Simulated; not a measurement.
# MgF2: response to strain, part 2 of 2

Aim: deform MgF2 (zz strain of +1 %) and compute stress, forces and field gradients with LAPW, PAW and all-electron datasets made for the crystal.

DFT PBE; a database cell (COD). «Crystal datasets» are all-electron PAW datasets made for this crystal. Earlier steps stand in the parts before.

### Step 5. All-electron PAW on datasets made for the crystal

The input, input.yaml:

```yaml
crystal:
  lattice:
    - [4.6213, 0.0, 0.0]
    - [0.0, 4.6213, 0.0]
    - [0.0, 0.0, 3.046059]
  atoms:
    - { symbol: Mg, position: [0.0, 0.0, 0.0] }
    - { symbol: Mg, position: [0.5, 0.5, 0.5] }
    - { symbol: F, position: [0.3028, 0.3028, 0.0] }
    - { symbol: F, position: [0.1972, 0.8028, 0.5] }
    - { symbol: F, position: [0.6972, 0.6972, 0.0] }
    - { symbol: F, position: [0.8028, 0.1972, 0.5] }
kpoints:
  mp_grid: { grid: [5, 5, 7] }
scf:
  occupations: { method: fermi_dirac, width: 0.02 }
hamiltonian:
  xc: pbe
  pseudopotentials: { kind: all_electron, datasets: crystal }
output:
  forces: true
  stress: true
  eigenvalues: true
  efg: { contact_densities: true }
```

Launch:

```console
$ dft run input.yaml --threads 2 --pin off --max-ram 6144MiB --backend cpu --events-out ev --progress --plain --runs-dir out
```

The program printed:

```text
hamiltonian.pseudopotentials.datasets: crystal makes datasets for this crystal and solves the spheres of its atoms anew in each pass: cutoff 380.0 eV, the density's 1520.0 eV; for an error of 0.50 meV an atom under PBE, 3.0 meV for the cell; an energy difference from a run of another recipe may be off by several times the error for the cell, under r2SCAN by more, where some 0.1 meV an atom stays at smaller errors; F in spheres of 0.974 Å, 7 of its electrons in bands; Mg in spheres of 1.000 Å, 10 of its electrons in bands
Engine: dft
Pseudopotentials: kind: all_electron
Pseudopotential: Mg, paw, valence charge 10, recommended cutoff 380 eV (normal), Koelling and Harmon's equation, gaussian nucleus
Pseudopotential: F, paw, valence charge 7, recommended cutoff 380 eV (normal), Koelling and Harmon's equation, gaussian nucleus
Functional definition: PBE
  parameter kappa = 0.804
  parameter beta = 0.06672455060314922
  exchange = pbe_x(kappa = kappa, mu = beta*pi^2/3)
  correlation = pbe_c(beta = beta)
Crystal: 6 atoms, lattice volume = 65.053 Å³
Basis set: ecut = 380 eV, 1089 PW (Γ), exchange–correlation on 60×60×40 points (8 copies of the dense FFT grid, shifted against one another)
Bands: 30, of which v1, the nominal top of the filled ones, is band 24 counted from 1 (23 counted from 0)
Symmetry: 16 space group operations
Space group: P42/mnm (ITA 136), of the structure as read, at distance tolerance 4.0e-5 Å
k-points: 24 of 175
Non-local potential: Mg, projectors of the file, l = 0: 2, l = 1: 2
Non-local potential: F, projectors of the file, l = 0: 2, l = 1: 2
PAW form: soft (Blöchl's): semilocal exchange-correlation on the pseudo side does not see the compensation charge
PAW one-centre angular grid: Mg, 110 points (default); XC on its mesh's 1909 points in the sphere
PAW one-centre angular grid: F, 110 points (default); XC on its mesh's 1921 points in the sphere
Initial density: superposition of atomic densities (neutral atoms: chi_scale 0, normalization atom)
Initial wavefunctions: pseudopotential atomic-orbital guess
Functional: x = pbe(κ = 0.804, μ = 0.2195149727645171), c = pbe(β = 0.06672455060314922)
iter 1 solved again at ethr=1.79e-2 eV; its pass at ethr=1.00e-1 eV (dr2=8.61e0 eV) is discarded
SCF iter   1: F=—  HF=-21790.305869 eV  |F-HF|=—  |Δ(HF+E_count)|=         —  Δρ=1.27e-1  dr2=8.64e0  ethr=1.79e-2  ⟨swp⟩=2.7  Hψ=3601  notcnv=0
preconditioner: auto → Resta (q_TF=auto, 2.594 Å⁻¹)  ε∞=2.5  [insulator: Δε(μ)=8.697 eV  Ē_g=21.035 eV  σ=0.020 eV  W_gap=1.00  n_scr=18 (ndim 8)  ℏωp=26.0 eV  f_vac=0.000  D(μ)=0.00/eV (n_scr^D=0)  ε∞_Penn≈2.5]
iter 2 solved again at ethr=7.21e-4 eV; its pass at ethr=1.79e-2 eV (dr2=3.46e-1 eV) is discarded
SCF iter   2: F=—  HF=-21787.908289 eV  |F-HF|=—  |Δ(HF+E_count)|=    2.40e0  Δρ=3.17e-2  dr2=3.45e-1  ethr=7.21e-4  ⟨swp⟩=3.2  Hψ=3295  notcnv=0  defer=8
SCF iter   3: F=—  HF=-21787.872219 eV  |F-HF|=—  |Δ(HF+E_count)|=   3.61e-2  Δρ=1.69e-2  dr2=1.63e-1  ethr=7.19e-4  ⟨swp⟩=2.6  Hψ=1458  notcnv=0  defer=5
SCF iter   4: F=—  HF=-21787.896000 eV  |F-HF|=—  |Δ(HF+E_count)|=   2.38e-2  Δρ=3.56e-3  dr2=3.09e-3  ethr=3.39e-4  ⟨swp⟩=3.7  Hψ=1869  notcnv=0  defer=2
SCF iter   5: F=—  HF=-21787.904295 eV  |F-HF|=—  |Δ(HF+E_count)|=   8.30e-3  Δρ=3.69e-4  dr2=3.24e-5  ethr=6.44e-6  ⟨swp⟩=3.7  Hψ=1818  notcnv=0  defer=3
SCF iter   6: F=—  HF=-21787.904346 eV  |F-HF|=—  |Δ(HF+E_count)|=   5.12e-5  Δρ=2.32e-4  dr2=1.76e-5  ethr=6.75e-8  ⟨swp⟩=4.1  Hψ=2240  notcnv=0  defer=3
SCF iter   7: F=—  HF=-21787.904256 eV  |F-HF|=—  |Δ(HF+E_count)|=   9.00e-5  Δρ=9.67e-5  dr2=4.00e-6  ethr=3.67e-8  ⟨swp⟩=3.0  Hψ=1532  notcnv=0
SCF iter   8: F=-21787.904258 eV  HF=-21787.904258 eV  |F-HF|=6.23e-8  |Δ(HF+E_count)|=   1.25e-6  Δρ=1.09e-5  dr2=7.79e-8  ethr=8.33e-9  ⟨swp⟩=3.0  Hψ=1734  notcnv=0
SCF 1 converged in 8 iterations: F = -21787.904264 eV  dr2 = 7.79e-8
  Residual-converged pass: ⟨swp⟩=3.0  Hψ=1711  notcnv=0  max |occ|·‖R‖ = 5.8e-6 eV (tolerance 6.7e-6 eV)  dr2=7.78e-8  dr2_onsite=1.71e-8  max |Δocc| = 0.0e0
SCF converged after 8 iterations
Free energy (F): -21787.904264 eV
Harris-Foulkes:  -21787.904264 eV  (|F-HF|=6.23e-8)
Internal energy: -21787.904264 eV  (E = F + TS)
E sigma→0 (E₀):  -21787.904264 eV
Past the cutoff: the bands carry plane waves up to 1.75 times it, of which those up to 1.5 times it add -0.000225 eV an atom, each by itself; the spheres take 0.000322 eV an atom off the energy for waves past 1.75 times it
By the cutoff:   a pressure is off by up to 0.010 GPa (1.2 times the spheres' own share and the shells' term, over an atom's volume, and 0.004 GPa: a bound that held against runs at twice the plane waves)
Past the cutoffs: a stress includes 0.0035 GPa for waves and charges beyond them, in addition to the slope of what the spheres take
In the spheres:  the bands' charges fall short by 2.8e-7 e at most (sound up to 1e-3)
Fermi energy:    5.878829 eV
--- Per-component energies (eV) ---
  The terms above E_closure are by the made datasets' own strengths, without shells solved beside the bands.
--- Forces (eV/Å), atoms counted from 1 ---
  atom   1  Mg     0.00000000    -0.00000000     0.00000000
  atom   2  Mg     0.00000000     0.00000000     0.00000000
  atom   3  F     -0.01269188    -0.01269188     0.00000000
  atom   4  F      0.01269188    -0.01269188     0.00000000
  atom   5  F      0.01269188     0.01269188     0.00000000
  atom   6  F     -0.01269188     0.01269188     0.00000000
  max |Σ_I F_I| component: 1.73e-18 eV/Å
--- Stress (GPa, compression-positive) ---
        4.816093       0.000000       0.000000
        0.000000       4.816093       0.000000
        0.000000       0.000000       5.279865
  P = ⅓ Tr σ = 4.9707 GPa (49.707 kbar)
--- PAW observables at the nuclei: V_zz in 10²¹ V/m², potentials from the cell's mean, atoms counted from 1 ---
  atom   1  Mg V_zz =    +0.734806   η = 0.2010   by run symmetry: allowed
            electrostatic potential = -1100.556364 V   contact ρ = 7799.844680 e/Å³
  atom   2  Mg V_zz =    +0.734806   η = 0.2010   by run symmetry: allowed
            electrostatic potential = -1100.556364 V   contact ρ = 7799.844680 e/Å³
  atom   3  F  V_zz =    -4.856835   η = 0.3469   by run symmetry: allowed
            electrostatic potential = -736.222457 V   contact ρ = 3126.474866 e/Å³
  atom   4  F  V_zz =    -4.856835   η = 0.3469   by run symmetry: allowed
            electrostatic potential = -736.222457 V   contact ρ = 3126.474866 e/Å³
  atom   5  F  V_zz =    -4.856835   η = 0.3469   by run symmetry: allowed
            electrostatic potential = -736.222457 V   contact ρ = 3126.474866 e/Å³
  atom   6  F  V_zz =    -4.856835   η = 0.3469   by run symmetry: allowed
            electrostatic potential = -736.222457 V   contact ρ = 3126.474866 e/Å³
--- Band table (eV; the first three rows and the last of 24) ---
  k-point 0: bands = ["-68.5117", "-68.5108", "-35.2928", "-35.2928", "-35.2670", "-35.2670", "-35.2635", "-35.2598", "-18.4385", "-17.6080", "-17.6080", "-17.5423", "-1.7663", "-0.2036", "0.2170", "0.2170", "0.4164", "0.4420", "1.0871", "1.0871", "1.5876", "1.9853", "1.9853", "2.3052", "9.4515", "14.6068", "14.6068"]
  k-point 1: bands = ["-68.5112", "-68.5104", "-35.2904", "-35.2904", "-35.2719", "-35.2687", "-35.2668", "-35.2668", "-18.3630", "-17.5966", "-17.5966", "-17.5509", "-1.6375", "-0.0659", "0.2256", "0.2786", "0.2786", "0.3697", "0.9134", "0.9134", "1.2146", "1.9174", "1.9174", "2.2060", "10.0523", "15.0620", "15.0620"]
  k-point 2: bands = ["-68.5101", "-68.5095", "-35.2906", "-35.2885", "-35.2848", "-35.2848", "-35.2668", "-35.2668", "-18.1659", "-17.5964", "-17.5708", "-17.5708", "-1.2960", "-0.1327", "0.0952", "0.3174", "0.3219", "0.3219", "0.5040", "0.6803", "0.6803", "1.7294", "1.7294", "1.9081", "11.5045", "16.1419", "16.1419"]
  k-point 23: bands = ["-68.5090", "-68.5090", "-35.3054", "-35.3050", "-35.2799", "-35.2797", "-35.2674", "-35.2670", "-17.7836", "-17.7583", "-17.5970", "-17.5899", "-1.3720", "-1.3143", "-0.6254", "-0.6167", "0.5121", "0.8126", "0.8983", "1.1214", "1.6059", "1.6631", "1.7724", "1.8081", "14.8095", "15.6209", "15.6261"]
```

Run time: 7.4 s. Hardware: 2 threads of Intel Xeon Platinum 8488C (Sapphire Rapids), shared host; peak memory 0.62 GiB.

In short: pressure 4.97 GPa; gap on the k mesh 7.15 eV (an odd mesh misses the zone boundary); largest force 0.018 eV/Å; Vzz Mg1 0.73 (η = 0.20), F3 -4.86 (η = 0.35) (10²¹ V/m²).

### Step 6. Stress and forces compared

Stress (GPa, compression positive):

```csv
method,xx,yy,zz,yz,xz,xy
LAPW,4.82,4.82,5.28,0.00,0.00,0.00
PAW,4.79,4.79,5.26,0.00,0.00,0.00
crystal datasets,4.82,4.82,5.28,0.00,0.00,0.00
```

Forces (eV/Å):

```csv
atom,LAPW x,LAPW y,LAPW z,PAW x,PAW y,PAW z,crystal datasets x,crystal datasets y,crystal datasets z
Mg1,0.000,0.000,0.000,0.000,0.000,0.000,0.000,0.000,0.000
Mg2,0.000,0.000,0.000,0.000,0.000,0.000,0.000,0.000,0.000
F3,-0.013,-0.013,0.000,-0.011,-0.011,0.000,-0.013,-0.013,0.000
F4,0.013,-0.013,0.000,0.011,-0.011,0.000,0.013,-0.013,0.000
F5,0.013,0.013,0.000,0.011,0.011,0.000,0.013,0.013,0.000
F6,-0.013,0.013,0.000,-0.011,0.011,0.000,-0.013,0.013,0.000
```

| method | pressure (GPa) | gap on the k mesh (eV) | largest force (eV/Å) | Vzz Mg1 (10²¹ V/m²) | Vzz F3 (10²¹ V/m²) | SCF cycles, all passes |
| --- | --- | --- | --- | --- | --- | --- |
| LAPW | 4.97 | 7.15 | 0.018 | – | – | 8 |
| PAW | 4.95 | 7.16 | 0.015 | 0.73 | -4.89 | 6 |
| crystal datasets | 4.97 | 7.15 | 0.018 | 0.73 | -4.86 | 8 |

### Step 7. Outcome

The summary covers parts 1 to 2.

```
                                 quantity                                           value
                                 pressure  LAPW 4.97, PAW 4.95, crystal datasets 4.97 GPa
largest shear or deviatoric stress (LAPW)                                        0.31 GPa
```

The largest part of the stress beyond the pressure is 0.31 GPa in size, in the zz component; the atoms are carried along and not relaxed. No run of the undeformed cell stands beside it, so the pressure holds what the given cell had before the change. PAW: stress within 0.03 GPa of LAPW. Crystal datasets: stress within 0.01 GPa of LAPW.
